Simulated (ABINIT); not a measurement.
VIr:

```
CELL_PARAMETERS angstrom
2.76974 0.00000 0.00000
0.00000 2.76974 0.00000
0.00000 0.00000 3.65100
ATOMIC_POSITIONS crystal
Ir 0.00000 0.00000 0.00000
V 0.50000 0.50000 0.50000
```

```yaml
Program: ABINIT 10.8.3 (patched build)
Task: single point
Functional: PBE
Potentials_or_basis: JTH PAW PBE v2.0
Cutoff: 435 eV
k_mesh: 10 × 10 × 7
Occupations: fermi-dirac, width 0.05 eV
Spin: collinear spin, ferromagnetic start
Starting_moments: "[0.6, 2.0] μB"
```

On this cell: pressure -1.8 GPa; largest force under 0.003 eV/Å; net moment 0.00 μB per cell; band gap on the k mesh none (metal or under the smearing width).

The same run follows on a disturbed copy (atoms moved at random, drawn with an rms of 0.05 Å):

```
CELL_PARAMETERS angstrom
2.76974 0.00000 0.00000
0.00000 2.76974 0.00000
0.00000 0.00000 3.65100
ATOMIC_POSITIONS crystal
Ir 0.98252 0.00359 0.99908
V 0.50917 0.49774 0.48496
```

What does the disturbed cell give?

The energy (extrapolated to zero smearing) moves by +10.8 meV/atom; pressure -1.1 GPa; largest force 0.508 eV/Å; net moment 0.00 μB per cell; band gap on the k mesh none (metal or under the smearing width).

Forces on the atoms (eV/Å):
```
Ir   0.297 -0.069 -0.406
V   -0.297  0.069  0.406
```

Stress tensor (GPa, compression positive):
```
-1.83 -0.02 -0.78
-0.02 -1.66  0.17
-0.78  0.17  0.28
```

Caveats: small starting moments can end in a higher magnetic state in this program.

Cost: of two timed runs behind this (PBE single point; inputs of 2 atoms), the shorter needed 97 s of wall time and the longer 7.7 min, on one thread of Arm Neoverse V1. Launch command: `abinit run.abi > log 2>&1`. The hosts were shared with other jobs.
